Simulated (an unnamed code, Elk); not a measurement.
## Density of states of Si

Space group Fd-3m:1 (No. 227). a = 5.431 Å, b = 5.431 Å, c = 5.431 Å, α = 90.00°, β = 90.00°, γ = 90.00°
```json
{"atom": "Si", "site": "8a", "symmetry": "-43m", "x": "0.5000", "y": "0.0000", "z": "0.5000"}
```

The runs use the primitive cell with vectors (0.000, 2.715, 2.715), (2.715, 0.000, 2.715), (2.715, 2.715, 0.000) Å, to which the k mesh refers.

Symmetry: Fd-3m, No. 227, cubic system. Conventional cell: a = 5.431 Å, b = 5.431 Å, c = 5.431 Å, α = 90.00°, β = 90.00°, γ = 90.00°. Si (site symmetry -43m) has 4 Si at 2.35 Å as nearest neighbours.

The cell is a measured one (Crystallography Open Database entry 9011998); the temperature and pressure of the measurement aren't taken into account, and nothing was relaxed.

These are results of DFT, PBE, all-electron APW+lo, Dirac cores, scalar-relativistic bands in Elk 11.2.3 with local patches, not measurements.

Sampling and basis: a Γ-centred 9×9×9 k mesh, Fermi–Dirac smearing of 0.0272 eV, R·Kmax = 8 on the mean sphere radius, lmax = 10, no spin polarisation; local orbitals for empty d or f shells were added to the species files; the unnamed code's LAPW agrees with Elk's plain run of this crystal within 0.15 eV in the gap (where the two part, Elk's levels and gaps are left out).

States per eV and cell, averaged over 0.6 eV, from -9.7 to 5.7 eV, with energies (bin centres) from the valence-band top; empty bins are left out. The partial columns, the largest 4 alone, are parts inside the muffin-tin spheres by angular momentum, or the part between the spheres (interstitial), summed over atoms of an element.

```
E (eV)  total  interstitial  Si p  Si s  Si d
  -9.5   0.83          0.41  0.04  0.38  0.01
  -8.9   0.70          0.34  0.04  0.31  0.01
  -8.3   0.46          0.22  0.03  0.20  0.00
  -7.7   0.03          0.02  0.00  0.01  0.00
  -7.2   0.50          0.24  0.06  0.19  0.01
  -6.6   1.06          0.53  0.17  0.34  0.01
  -6.0   0.60          0.30  0.11  0.19  0.01
  -5.4   0.39          0.19  0.07  0.12  0.01
  -4.9   0.28          0.14  0.06  0.08  0.01
  -4.3   0.57          0.33  0.17  0.06  0.01
  -3.7   1.09          0.65  0.36  0.07  0.02
  -3.1   1.26          0.73  0.45  0.06  0.02
  -2.5   1.50          0.85  0.58  0.04  0.03
  -2.0   1.38          0.75  0.57  0.03  0.04
  -1.4   1.12          0.58  0.48  0.01  0.04
  -0.8   0.49          0.25  0.22  0.01  0.02
  -0.2   0.11          0.05  0.05  0.00  0.01
   0.4   0.01          0.00  0.00  0.00  0.00
   0.9   0.18          0.12  0.02  0.02  0.02
   1.5   0.57          0.38  0.08  0.06  0.05
   2.1   1.47          0.91  0.22  0.19  0.14
   2.7   1.54          0.94  0.26  0.18  0.15
   3.2   1.26          0.77  0.26  0.09  0.13
   3.8   1.85          1.13  0.40  0.10  0.21
   4.4   1.13          0.68  0.24  0.06  0.14
   5.0   1.15          0.66  0.25  0.09  0.14
   5.6   1.12          0.64  0.26  0.08  0.14
```

(1) Which of the resolved shells contributes most in the top eV of the valence band?

Results:

(1) Si p, with 44 % of all states there; Si d follows with 5 %.

Wall-clock times with 2 atoms in the input: unnamed code, 7 s on one thread (processor not recorded). The unnamed code was a development build.
